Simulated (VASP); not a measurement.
# GaAs (P6_3mc) in VASP: settings compared

The runs below take GaAs through relaxation of cell and atoms, with RPBE, PBEsol, LDA.

All numbers are computed with VASP 6.6.1; they aren't measurements. Logs are shortened: lines on timing, memory, paths and dates and some standing lists are left out, and cuts for length are marked.

### 1 The crystal as given

It takes space group P6_3mc (No. 186, hexagonal). Conventional cell: a = 3.994 Å, b = 3.994 Å, c = 6.586 Å, α = 90.00°, β = 90.00°, γ = 120.00°. Ga (site symmetry 3m) is surrounded by 4 As at 2.45 to 2.46 Å. Around As (site symmetry 3m) lie 4 Ga at 2.45 to 2.46 Å.

Measurements of this composition are mostly on another form, of space group No. 216.

### 2 Relaxation of cell and atoms, RPBE

INCAR

```
ALGO = Normal
EDIFF = 1E-7
EDIFFG = -0.005
ENCUT = 600
GGA = RP
IBRION = 2
ISIF = 3
ISMEAR = 0
LASPH = True
LCHARG = False
LREAL = False
LWAVE = False
NELM = 60
NSW = 90
PREC = Accurate
SIGMA = 0.1
```

KPOINTS

```
k-points
0
Gamma
  12 12 6
```

POSCAR

```
GaAs
1.0
    3.9935904400      0.0000000000      0.0000000000
   -1.9967952200      3.4585507800      0.0000000000
    0.0000000000      0.0000000000      6.5861091900
Ga As
2 2
Direct
    0.3333333300      0.6666666700      0.9999841000
    0.6666666700      0.3333333300      0.4999841000
    0.3333333300      0.6666666700      0.3740159000
    0.6666666700      0.3333333300      0.8740159000
```

Potentials or basis: VASP PAW PBE potentials, release 64 (Ga_d, As).

Launch:

```
$ cat potpaw_PBE.64/Ga_d/POTCAR potpaw_PBE.64/As/POTCAR > POTCAR
$ mpirun -np 1 vasp_std > vasp.out
```

OUTCAR:

```text
EDIFF = 1E-7
   EDIFFG = -0.005
   ENCUT = 600
   GGA = RP
   IBRION = 2
   ISIF = 3
   ISMEAR = 0
   LASPH = True
   LREAL = False
   NELM = 60
   NSW = 90
   PREC = Accurate

 ion  position               nearest neighbor table
   1  0.333  0.667  1.000-   4 2.45   4 2.45   4 2.45   3 2.46
   2  0.667  0.333  0.500-   3 2.45   3 2.45   3 2.45   4 2.46
   3  0.333  0.667  0.374-   2 2.45   2 2.45   2 2.45   1 2.46
   4  0.667  0.333  0.874-   1 2.45   1 2.45   1 2.45   2 2.46

  LATTYP: Found a hexagonal cell.
 ALAT       =     3.9935904400
 C/A-ratio  =     1.6491699109

  Lattice vectors:

 A1 = (   3.9935904400,   0.0000000000,   0.0000000000)
 A2 = (  -1.9967952200,   3.4585507800,   0.0000000000)
 A3 = (   0.0000000000,   0.0000000000,   6.5861091900)

Analysis of symmetry for initial positions (statically):
=====================================================================
 Subroutine PRICEL returns:
 Original cell was already a primitive cell.

 Routine SETGRP: Setting up the symmetry group for a
 hexagonal supercell.

 Subroutine GETGRP returns: Found 12 space group operations
 (whereof  6 operations were pure point group operations)
 out of a pool of 24 trial point group operations.

The static configuration has the point symmetry C_3v.
 The point group associated with its full space group is C_6v.

Analysis of symmetry for dynamics (positions and initial velocities):
=====================================================================
 Subroutine PRICEL returns:
 Original cell was already a primitive cell.

 Routine SETGRP: Setting up the symmetry group for a
 hexagonal supercell.

 Subroutine GETGRP returns: Found 12 space group operations
 (whereof  6 operations were pure point group operations)
 out of a pool of 24 trial point group operations.

The dynamic configuration has the point symmetry C_3v.
 The point group associated with its full space group is C_6v.

 Subroutine INISYM returns: Found 12 space group operations
 (whereof  6 operations are pure point group operations),
 and found     1 'primitive' translations

----------------------------------------------------------------------------------------

                                     Primitive cell

  volume of cell :      90.9676

[... 99 lines left out ...]
   ISYM   =      2    0-nonsym 1-usesym 2-fastsym
   POTIM  = 0.5000    time-step for ionic-motion
   TEBEG  =    0.0;   TEEND  =   0.0 temperature during run
   PSTRESS=    0.0 pullay stress
   NELECT =      36.0000    total number of electrons
   NUPDOWN=      -1.0000    fix difference up-down
   EMIN   =  10.00;   EMAX   =-10.00  energy-range for DOS
   EFERMI =   0.00;   METHOD = LEGACY
   ISMEAR =     0;   SIGMA  =   0.10  broadening in eV -4-tet -1-fermi 0-gaus
   EFERMI_NEDOS =   21; number of points for ismear=-14 and -15
   IALGO  =     38    algorithm
   IMIX   =      4    mixing-type and parameters
     AMIX     =   0.40;   BMIX     =  1.00
     AMIX_MAG =   1.60;   BMIX_MAG =  1.00
  volume/ion in A,a.u.               =      22.74       153.47
  Fermi-wavevector in a.u.,A,eV,Ry     =   1.201933  2.271323 19.655549  1.444642
  Thomas-Fermi vector in A             =   2.337728
   LORBIT       =      0    0 simple, 1 ext, 2 COOP (PROOUT), +10 PAW based schemes
   GGA     = RP    functional components
   LHFCALC =     F    Hartree Fock is set to
   AEXX    =    0.0000 exact exchange contribution
   IVDW    =     0    specifies the selected vdW correction
   LEPSILON=     F    determine dielectric tensor
   LRPA    =     F    only Hartree local field effects (RPA)
 conjugate gradient relaxation of ions
 non-spin polarized calculation
 Gauss-broadening in eV      SIGMA  =   0.10
  energy-cutoff  :      600.00
  volume of cell :       90.97
 maximum number of plane-waves:      3056
 NGX is ok and might be reduce to    32
   NGX = 15   NGY = 15   NGZ = 27

--------------------------------------- Ionic step        1  -------------------------------------------

 number of electron      35.9999993 magnetization

 Free energy of the ion-electron system (eV)
  ---------------------------------------------------
  ext. energy  EPLUGINS =         0.00000000
  ---------------------------------------------------
  free energy    TOTEN  =       -15.05610371 eV

  energy without entropy =      -15.05610369  energy(sigma->0) =      -15.05610370

------------------------ aborting loop because EDIFF is reached ----------------------------------------

  FORCE on cell =-STRESS in cart. coord.  units (eV):
  Direction    XX          YY          ZZ          XY          YZ          ZX
  --------------------------------------------------------------------------------------
  -------------------------------------------------------------------------------------
  Total        2.7708617      2.7708617      2.7195530      0.0000000      0.0000000      0.0000000
  in kB       48.8021346     48.8021348     47.8984555      0.0000000      0.0000000      0.0000000
  external PRESSURE =      48.5009083 kB  Pullay stress =       0.0000000 kB
[... 291 lines left out ...]
--------------------------------------- Ionic step        9  -------------------------------------------

 number of electron      36.0000013 magnetization

 Free energy of the ion-electron system (eV)
  ---------------------------------------------------
  ext. energy  EPLUGINS =         0.00000000
  ---------------------------------------------------
  free energy    TOTEN  =       -15.15482146 eV

  energy without entropy =      -15.15461634  energy(sigma->0) =      -15.15471890

 E-fermi :   3.4624     XC(G=0):  -9.0398

 val. band max:        3.3967213946   @ k =   0.0000   0.0000   0.0000
 cond. band min:       3.4655246986   @ k =   0.0000   0.0000   0.0000
 fundamental gap:      0.0688033040
 Fermi energy:         3.4624114953

 k-point     1 :       0.0000    0.0000    0.0000
  band No.  band energies     occupation
      1     -11.4284      2.00000
      2     -11.3732      2.00000
      3     -11.3711      2.00000
      4     -11.3711      2.00000
      5     -11.3616      2.00000
      6     -11.3616      2.00000
[... 589 lines left out ...]
     21       7.1558      0.00000
     22       8.1937      0.00000

 [... further k-points ...]

------------------------ aborting loop because EDIFF is reached ----------------------------------------

  FORCE on cell =-STRESS in cart. coord.  units (eV):
  Direction    XX          YY          ZZ          XY          YZ          ZX
  --------------------------------------------------------------------------------------
  -------------------------------------------------------------------------------------
  Total        0.0089541      0.0089541     -0.0111000      0.0000000      0.0000000      0.0000000
  in kB        0.1464391      0.1464391     -0.1815345      0.0000000      0.0000000      0.0000000
  external PRESSURE =       0.0371146 kB  Pullay stress =       0.0000000 kB
[... 19 lines left out ...]
  FREE ENERGIE OF THE ION-ELECTRON SYSTEM (eV)
  ---------------------------------------------------
  free  energy   TOTEN  =       -15.1548214649 eV

  energy  without entropy=      -15.1546163412  energy(sigma->0) =      -15.15471890

 reached required accuracy - stopping structural energy minimisation
```

CONTCAR:

```text
GaAs
   1.00000000000000
     4.0943979660311838    0.0000000000000000    0.0000000000000000
    -2.0471989830155919    3.5458526589387906   -0.0000000000000000
     0.0000000000000000    0.0000000000000000    6.7478445223116310
  Ga              As
     2     2
Direct
     0.3333333300000021    0.6666666699999979    0.9998813255510840
     0.6666666699999979    0.3333333300000021    0.4998813255510839
     0.3333333300000021    0.6666666699999979    0.3741186744489185
     0.6666666699999979    0.3333333300000021    0.8741186744489183

  0.00000000E+00  0.00000000E+00  0.00000000E+00
  0.00000000E+00  0.00000000E+00  0.00000000E+00
  0.00000000E+00  0.00000000E+00  0.00000000E+00
  0.00000000E+00  0.00000000E+00  0.00000000E+00
```

Wall time 5.2 min (1 thread of Intel Xeon 6975P-C (Granite Rapids), shared host); peak memory 0.35 GiB.

Results:

```
Free energy                            : -15.1548 eV
Relaxed volume                         : 24.49 Å³/atom
Relaxed cell                           : a = 4.094 Å, b = 4.094 Å, c = 6.748 Å, α = 90.00°, β = 90.00°, γ = 120.00°
Space group after relaxing (to 0.05 Å) : P6_3mc (No. 186)
Energy gained by relaxing              : 24.7 meV/atom
Ionic steps                            : 9
Pressure after relaxing                : 0.0 GPa
Band gap on the k mesh                 : 0.07 eV, direct
```

Step by step:
```csv
step,energy change (eV),largest force (eV/Å),pressure (GPa),volume (Å³)
1,0.0000,0.0153,4.85,90.97
2,-0.0895,0.0269,-1.21,100.34
3,-0.0987,0.0191,0.01,97.96
4,-0.0986,0.0198,-0.08,98.10
5,-0.0987,0.0043,0.02,97.93
6,-0.0987,0.0066,0.01,97.95
7,-0.0987,0.0048,0.04,97.94
8,-0.0987,0.0060,0.03,97.94
9,-0.0987,0.0006,0.00,97.97
```

Final structure:
```cif
data_structure
_symmetry_space_group_name_H-M 'P 1'
_symmetry_Int_Tables_number 1
_cell_length_a 4.0944
_cell_length_b 4.0944
_cell_length_c 6.7478
_cell_angle_alpha 90.000
_cell_angle_beta 90.000
_cell_angle_gamma 120.000
_cell_volume 97.97
loop_
_atom_site_label
_atom_site_type_symbol
_atom_site_fract_x
_atom_site_fract_y
_atom_site_fract_z
_atom_site_occupancy
Ga1 Ga 0.33333 0.66667 0.99988 1
Ga2 Ga 0.66667 0.33333 0.49988 1
As1 As 0.33333 0.66667 0.37412 1
As2 As 0.66667 0.33333 0.87412 1
```

Caveat: the PAW data sets were made with another functional, which shifts forces and pressure a little.

### 3 Relaxation of cell and atoms, PBEsol

INCAR

```
SYSTEM = GaAs
PREC = Accurate
ENCUT = 600
EDIFF = 1E-7
ISMEAR = 0
SIGMA = 0.1
LREAL = .FALSE.
LASPH = .TRUE.
NELM = 100
ALGO = Normal
ISIF = 3
LWAVE = .FALSE.
LCHARG = .FALSE.
GGA = PS
IBRION = 2
NSW = 90
EDIFFG = -0.005
```

KPOINTS

```
regular mesh
0
G
  12 12 6
  0 0 0
```

POSCAR is that of step 2.

Potentials or basis: VASP PAW PBE potentials, release 64 (Ga_d, As).

Launch:

```
$ cat potpaw_PBE.64/Ga_d/POTCAR potpaw_PBE.64/As/POTCAR > POTCAR
$ mpirun -np 1 vasp_std > vasp.out
```

OUTCAR:

```text
SYSTEM = GaAs
   PREC = Accurate
   ENCUT = 600
   EDIFF = 1E-7
   ISMEAR = 0
   LREAL = .FALSE.
   LASPH = .TRUE.
   NELM = 100
   ISIF = 3
   GGA = PS
   IBRION = 2
   NSW = 90
   EDIFFG = -0.005

 ion  position               nearest neighbor table
   1  0.333  0.667  1.000-   4 2.45   4 2.45   4 2.45   3 2.46
   2  0.667  0.333  0.500-   3 2.45   3 2.45   3 2.45   4 2.46
   3  0.333  0.667  0.374-   2 2.45   2 2.45   2 2.45   1 2.46
   4  0.667  0.333  0.874-   1 2.45   1 2.45   1 2.45   2 2.46

  LATTYP: Found a hexagonal cell.
 ALAT       =     3.9935904400
 C/A-ratio  =     1.6491699109

  Lattice vectors:

 A1 = (   3.9935904400,   0.0000000000,   0.0000000000)
 A2 = (  -1.9967952200,   3.4585507800,   0.0000000000)
 A3 = (   0.0000000000,   0.0000000000,   6.5861091900)

Analysis of symmetry for initial positions (statically):
=====================================================================
 Subroutine PRICEL returns:
 Original cell was already a primitive cell.

 Routine SETGRP: Setting up the symmetry group for a
 hexagonal supercell.

 Subroutine GETGRP returns: Found 12 space group operations
 (whereof  6 operations were pure point group operations)
 out of a pool of 24 trial point group operations.

The static configuration has the point symmetry C_3v.
 The point group associated with its full space group is C_6v.

Analysis of symmetry for dynamics (positions and initial velocities):
=====================================================================
 Subroutine PRICEL returns:
 Original cell was already a primitive cell.

 Routine SETGRP: Setting up the symmetry group for a
 hexagonal supercell.

 Subroutine GETGRP returns: Found 12 space group operations
 (whereof  6 operations were pure point group operations)
[... 133 lines left out ...]
   LHFCALC =     F    Hartree Fock is set to
   AEXX    =    0.0000 exact exchange contribution
   IVDW    =     0    specifies the selected vdW correction
   LEPSILON=     F    determine dielectric tensor
   LRPA    =     F    only Hartree local field effects (RPA)
 conjugate gradient relaxation of ions
 non-spin polarized calculation
 Gauss-broadening in eV      SIGMA  =   0.10
  energy-cutoff  :      600.00
  volume of cell :       90.97
 maximum number of plane-waves:      3056
 NGX is ok and might be reduce to    32
   NGX = 15   NGY = 15   NGZ = 27

--------------------------------------- Ionic step        1  -------------------------------------------

 number of electron      35.9999993 magnetization

 Free energy of the ion-electron system (eV)
  ---------------------------------------------------
  ext. energy  EPLUGINS =         0.00000000
  ---------------------------------------------------
  free energy    TOTEN  =       -18.14134375 eV

  energy without entropy =      -18.14134101  energy(sigma->0) =      -18.14134238

------------------------ aborting loop because EDIFF is reached ----------------------------------------

  FORCE on cell =-STRESS in cart. coord.  units (eV):
  Direction    XX          YY          ZZ          XY          YZ          ZX
  --------------------------------------------------------------------------------------
  -------------------------------------------------------------------------------------
  Total       -0.0864872     -0.0864872     -0.1228542      0.0000000      0.0000000      0.0000000
  in kB       -1.5232660     -1.5232660     -2.1637842      0.0000000      0.0000000      0.0000000
  external PRESSURE =      -1.7367720 kB  Pullay stress =       0.0000000 kB
[... 63 lines left out ...]
--------------------------------------- Ionic step        3  -------------------------------------------

 number of electron      35.9999994 magnetization

 Free energy of the ion-electron system (eV)
  ---------------------------------------------------
  ext. energy  EPLUGINS =         0.00000000
  ---------------------------------------------------
  free energy    TOTEN  =       -18.14145851 eV

  energy without entropy =      -18.14145661  energy(sigma->0) =      -18.14145756

 E-fermi :   4.0831     XC(G=0):  -9.7473

 val. band max:        3.8616490102   @ k =   0.0000   0.0000   0.0000
 cond. band min:       4.2894690354   @ k =   0.0000   0.0000   0.0000
 fundamental gap:      0.4278200252
 Fermi energy:         4.0830965025

 k-point     1 :       0.0000    0.0000    0.0000
  band No.  band energies     occupation
      1     -11.0891      2.00000
      2     -11.0094      2.00000
      3     -11.0063      2.00000
      4     -11.0063      2.00000
      5     -10.9938      2.00000
      6     -10.9938      2.00000
[... 589 lines left out ...]
     21       7.5152      0.00000
     22       8.6485      0.00000

 [... further k-points ...]

------------------------ aborting loop because EDIFF is reached ----------------------------------------

  FORCE on cell =-STRESS in cart. coord.  units (eV):
  Direction    XX          YY          ZZ          XY          YZ          ZX
  --------------------------------------------------------------------------------------
  -------------------------------------------------------------------------------------
  Total       -0.0097852     -0.0097852     -0.0124805      0.0000000      0.0000000      0.0000000
  in kB       -0.1727439     -0.1727439     -0.2203255      0.0000000      0.0000000      0.0000000
  external PRESSURE =      -0.1886044 kB  Pullay stress =       0.0000000 kB
[... 19 lines left out ...]
  FREE ENERGIE OF THE ION-ELECTRON SYSTEM (eV)
  ---------------------------------------------------
  free  energy   TOTEN  =       -18.1414585148 eV

  energy  without entropy=      -18.1414566068  energy(sigma->0) =      -18.14145756

 reached required accuracy - stopping structural energy minimisation
```

OSZICAR:

```text
N       E                     dE             d eps       ncg     rms          rms(c)
DAV:   1     0.252285954722E+03    0.25229E+03   -0.19086E+04  3350   0.253E+03
DAV:   2     0.102387592477E+02   -0.24205E+03   -0.23670E+03  3626   0.508E+02
DAV:   3    -0.176181836410E+02   -0.27857E+02   -0.27296E+02  3986   0.134E+02
DAV:   4    -0.185267952266E+02   -0.90861E+00   -0.90731E+00  4116   0.254E+01
[... 23 lines left out ...]
DAV:   2    -0.181415668208E+02    0.35656E-03   -0.89747E-04  4230   0.556E-01    0.585E-02
DAV:   3    -0.181414679505E+02    0.98870E-04   -0.15003E-04  4418   0.199E-01    0.113E-02
DAV:   4    -0.181414593684E+02    0.85820E-05   -0.24838E-05  4012   0.659E-02    0.338E-03
DAV:   5    -0.181414586139E+02    0.75451E-06   -0.14580E-06  4586   0.140E-02    0.118E-03
DAV:   6    -0.181414585148E+02    0.99108E-07   -0.31594E-07  2684   0.748E-03
   3 F= -.18141459E+02 E0= -.18141458E+02  d E =-.114763E-03
```

CONTCAR:

```text
GaAs
   1.00000000000000
     3.9908778127540327    0.0000000000000000    0.0000000000000000
    -1.9954389063770164    3.4562015758804447    0.0000000000000000
    -0.0000000000000000    0.0000000000000000    6.5797545094879943
  Ga              As
     2     2
Direct
     0.3333333300000021    0.6666666699999979    0.0000092855725366
     0.6666666699999979    0.3333333300000021    0.5000092855725364
     0.3333333300000021    0.6666666699999979    0.3739907144274659
     0.6666666699999979    0.3333333300000021    0.8739907144274659

  0.00000000E+00  0.00000000E+00  0.00000000E+00
  0.00000000E+00  0.00000000E+00  0.00000000E+00
  0.00000000E+00  0.00000000E+00  0.00000000E+00
  0.00000000E+00  0.00000000E+00  0.00000000E+00
```

Run time: 2.3 min. Hardware: 1 thread of Intel Xeon 6975P-C (Granite Rapids), shared host; peak memory 0.34 GiB.

Results:

* Free energy: -18.1415 eV
* Relaxed volume: 22.69 Å³/atom
* Relaxed cell: a = 3.991 Å, b = 3.991 Å, c = 6.580 Å, α = 90.00°, β = 90.00°, γ = 120.00°
* Space group after relaxing (to 0.05 Å): P6_3mc (No. 186)
* Energy gained by relaxing: 0.0 meV/atom
* Ionic steps: 3
* Pressure after relaxing: 0.0 GPa
* Band gap on the k mesh: 0.43 eV, direct

The path:
```csv
step,energy change (eV),largest force (eV/Å),pressure (GPa),volume (Å³)
1,0.0000,0.0053,-0.17,90.97
2,-0.0001,0.0021,0.09,90.64
3,-0.0001,0.0010,-0.02,90.76
```

Final structure:
```
CELL_PARAMETERS angstrom
3.99088 0.00000 0.00000
-1.99544 3.45620 0.00000
0.00000 0.00000 6.57975
ATOMIC_POSITIONS crystal
Ga 0.33333 0.66667 0.00001
Ga 0.66667 0.33333 0.50001
As 0.33333 0.66667 0.37399
As 0.66667 0.33333 0.87399
```

Caveat: the PAW data sets were made with another functional, which shifts forces and pressure a little.

[end of part 1 of 2]
